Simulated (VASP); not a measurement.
A run of VASP 6.6.1:

Contents of INCAR:

```
PREC = Accurate
ENCUT = 520
EDIFF = 1E-6
ISMEAR = 0
SIGMA = 0.1
LREAL = False
LASPH = True
NELM = 120
ALGO = Normal
ISIF = 3
LWAVE = False
LCHARG = False
GGA = PE
IBRION = 2
NSW = 90
EDIFFG = -0.01
```

The input KPOINTS:

```
Automatic mesh
0
Gamma
  10 10 8
```

POSCAR

```
TiO
1.0
    3.0310000000      0.0000000000      0.0000000000
   -1.5155000000      2.6249230000      0.0000000000
    0.0000000000      0.0000000000      3.2377000000
Ti O
1 1
Direct
    0.6666666700      0.3333333300      0.0000000000
    0.0000000000      0.0000000000      0.5000000000
```

Potentials or basis: VASP PAW PBE potentials, release 64 (Ti_sv, O).

The run is started by

```bash
$ cat potpaw_PBE.64/Ti_sv/POTCAR potpaw_PBE.64/O/POTCAR > POTCAR
$ mpirun -np 1 vasp_std > vasp.out
```

Hardware: 1 thread of Intel(R) Xeon(R) Platinum 8488C (Sapphire Rapids), with other jobs on the host.

Question: How long does it take, and how much memory?

Answer: Run time: 57 s on 1 thread of Intel(R) Xeon(R) Platinum 8488C (Sapphire Rapids), on a shared host, peak memory 0.16 GiB. Counts: scf iterations 81, k points 70, ion steps 9.
